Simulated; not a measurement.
System: NdSiRu, a cell derived from the structure in space group 129 by a strain and random displacements, 6 atoms in the cell.

These are results of r²SCAN, all-electron LAPW, point nucleus, not measurements.

k-mesh 3×3×2 Γ-centred; Fermi–Dirac smearing of 0.15 eV; no spin polarisation; no spin–orbit coupling.

```
Nd Si Ru
1.0
     4.19018    0.04760   -0.02217
     0.04760    4.17034    0.03165
    -0.03596    0.05133    6.84360
Nd Si Ru
2 2 2
Direct
  0.28398 0.39572 0.14361
  0.76356 0.88299 0.80003
  0.28357 0.37232 0.63163
  0.75600 0.88960 0.28871
  0.75600 0.36775 0.46273
  0.27464 0.88481 0.45563
```

Forces on the other atoms:

```
atom  Fx (eV/Å)  Fy (eV/Å)  Fz (eV/Å)
 Nd1     -0.525     -0.061     -0.084
 Nd2      0.318     -0.191     -0.582
 Si3     -1.120      0.425      0.697
 Ru6     -1.131     -0.675      0.408
```

Q: What forces (eV/Å) act on Si4 and Ru5, and what is the pressure?

A: Si4: (0.936, -0.584, -0.503); Ru5: (1.522, 1.086, 0.063). The pressure is 1.28 GPa.

The k-mesh is coarse, so these values belong to this mesh and can lie far from the converged ones. The open f shell is treated without spin here, so this is a model state and not the ground state. With an open f shell the self-consistent state may not be the lowest one.
